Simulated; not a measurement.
All numbers below come from DFT PBE, scalar-relativistic, plane waves, PAW. All cells share a 420 eV cutoff and Γ-centred k meshes spaced at most about 0.3 Å⁻¹ (about 0.25 or finer for metals, 2π included). No spin polarisation.

These are static total energies at zero pressure.

Two forms of Hf3Si2 were relaxed alike.

A.

Space group P-3m1 (No. 164). a = 4.025 Å, b = 4.025 Å, c = 7.199 Å, α = 90.00°, β = 90.00°, γ = 120.00°
```
atom  site  symmetry       x       y       z
  Hf    1a      -3m.  0.0000  0.0000  0.0000
  Hf    2d       3m.  0.3333  0.6667  0.6402
  Si    2d       3m.  0.3333  0.6667  0.1970
```

B.

Space group P4/mbm (No. 127). a = 7.034 Å, b = 7.034 Å, c = 3.665 Å, α = 90.00°, β = 90.00°, γ = 90.00°
```
atom  site  symmetry       x       y       z
  Hf    4h      m.2m  0.6734  0.8266  0.5000
  Hf    2a     4/m..  0.5000  0.5000  0.0000
  Si    4g      m.2m  0.6239  0.1239  0.0000
```

Question: Which is lower in energy, and by how much?

Answer: B is lower, by 0.42 eV/atom. A has space group P-3m1 (No. 164), 20.2 Å³/atom and no gap on its mesh; B has space group P4/mbm (No. 127), 18.1 Å³/atom and no gap. Counting Si atoms around Hf (those within 1.25 times the shortest such distance or 1.15 times the sum of covalent radii; a plus sign parts nearer from farther groups; a slash parts the counts of unlike sites), A has Hf 3+1/6 and B has Hf 4/6. B holds Si–Si pairs (shortest 2.47 Å); in A the shortest Si–Si distance is 3.67 Å. The denser one is the lower, and pressure would at first widen the difference. Origin: A, invented; B, reached from a Materials Project cell.

These runs have no spin–orbit coupling, which can matter for Hf. Cells relaxed within their symmetry can be saddle points.

The tetragonal form B is clearly favoured over A, in keeping with the structure known for Hf3Si2. The preference probably comes from B combining Si–Si bonding with closer packing and more Hf–Si contacts, where Hf 5d states mix with Si 3p. In A the silicon atoms are isolated from one another, and one of the contacts around the less coordinated Hf is long and weak. The energy difference alone can't separate these contributions.

The Si–Si pairs in B are somewhat longer than the bond in elemental silicon, which suggests a weakened bond, perhaps through partial filling of antibonding states by electrons from Hf. Simple electron counting also explains why neither form has a gap: whether silicon is paired or isolated, it can't take up all the valence electrons of this metal-rich composition, and the remainder stay in Hf d-derived bands that support metal–metal bonding. The comparison ranks only these two structures and doesn't show that B is stable against separation into neighbouring hafnium silicides.
